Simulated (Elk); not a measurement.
**Momentum density of Re (P6_3/mmc)**

```
Re
1.0
     2.76080    0.00000    0.00000
    -1.38040    2.39092    0.00000
     0.00000    0.00000    4.45820
Re
2
Direct
  0.33333 0.66667 0.25000
  0.66667 0.33333 0.75000
```

Unless marked otherwise, the numbers come from LDA, all-electron APW+lo in Elk 11.2.3 with local patches, scalar-relativistic. k mesh 12×12×6, Fermi-Dirac smearing of 0.027 eV, RKmax 7.5. Cell and positions are as listed in the database, not relaxed.

The momentum density of the 58 electrons in bands (cores left out) is summed up to 8 bohr⁻¹ and integrated over planes: J(p) = ∬ ρ(p) d²p⊥, in electrons a cell per bohr⁻¹, impulse approximation, no correlation correction.

What are the directional profiles (Cartesian directions)?

```
p (bohr⁻¹)    J[x]    J[y]    J[z]
      0.00  12.983  12.720  12.409
      0.25  12.372  12.363  12.228
      0.50  11.301  11.423  11.630
      0.75  10.139  10.189  10.489
      1.00   8.656   8.525   8.610
      1.25   6.652   6.819   6.511
      1.50   5.243   5.083   5.180
      1.75   3.763   3.738   3.751
      2.00   2.994   3.110   3.083
      2.25   2.621   2.627   2.643
      2.50   2.294   2.253   2.250
      2.75   2.022   2.010   1.997
      3.00   1.810   1.822   1.832
      3.25   1.696   1.698   1.696
      3.50   1.597   1.596   1.592
      3.75   1.490   1.492   1.495
      4.00   1.388   1.388   1.387
```

How many electrons have |p| along the first direction under 4 bohr⁻¹?

Twice the area under J[x] is 40.92 (the cutoff trims the planes, and the coarse grid in p adds an error of a per cent or so) of 58; the rest lies at higher momentum, in the tails that orthogonality to the cores and any tightly bound shells give, or beyond the cutoff.

Known limits: no spin-orbit coupling on heavy atoms; this read-out of Elk was held against a second program or published values on a few crystals only; momentum cutoff trims the tails of tight shells; anisotropy of a metal carries mesh noise.

The Elk run behind this (2 atoms in its input, one SCF iteration) took 1.8 min (wall time) on one thread of Arm Neoverse V2. Command: `OMP_NUM_THREADS=1 elk`. The host was shared with other jobs, which can slow a run.
